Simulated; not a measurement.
**TiSe under changes of volume**

One of the cells (17.058 Å³/atom); the others are scaled copies at fixed shape and fractional positions:

```xyz
4
Lattice="3.5590 0.0000 0.0000 -1.7795 3.0822 0.0000 0.0000 0.0000 6.2200" Properties=species:S:1:pos:R:3 pbc="T T T"
Se    1.7795    1.0274    4.6650
Se    0.0000    2.0548    1.5550
Ti    0.0000    0.0000    3.1100
Ti    0.0000    0.0000    0.0000
```

| Quantity | Value |
| --- | --- |
| Program | unnamed code |
| Functional | PBEsol |
| Potentials or basis | all-electron LAPW, scalar-relativistic |
| Cutoff | 267 eV (chosen from the basis error) |
| Basis error allowed | 0.001 eV/atom |
| k mesh | 9 × 9 × 5 |
| Occupations | fermi-dirac, width 0.05 eV |
| Spin | no spin polarisation |

```csv
volume (Å³/atom),energy over the lowest point (meV/atom),pressure (GPa)
16.034,21.24,7.9
16.375,7.97,4.7
16.716,?,?
17.058,0.00,-0.7
17.399,4.03,-2.9
17.740,12.66,-5.0
18.081,25.42,-6.8
```

**Question.** What does the run at 16.716 Å³/atom give?

**Answer.** Energy over the lowest point 1.11 meV/atom; pressure 1.9 GPa.

Worked out: A Birch-Murnaghan fit of order 3 (a polynomial in V^(-2/3)) to the other rows has its minimum at 16.96 Å³/atom with B0 = V·E''(V) = 124 GPa and B' = 4.5 at fixed shape and positions, which overstates the stiffness. It gives 1.11 meV/atom at 16.716 Å³/atom, against the run's 1.11, and -dE/dV = 1.8 GPa, against 1.9.

Energies are extrapolated to zero smearing.

Cost: 7 timed runs behind this (PBEsol single point; inputs of 4 atoms) took 16 s of wall time each, on 2 threads of Arm Neoverse V1. Launch command: `dft run input.yaml --threads 2 --pin off --max-ram 8192MiB --backend cpu --events-out ev --progress --plain --runs-dir out`. The hosts were shared with other jobs. The program was a development build.
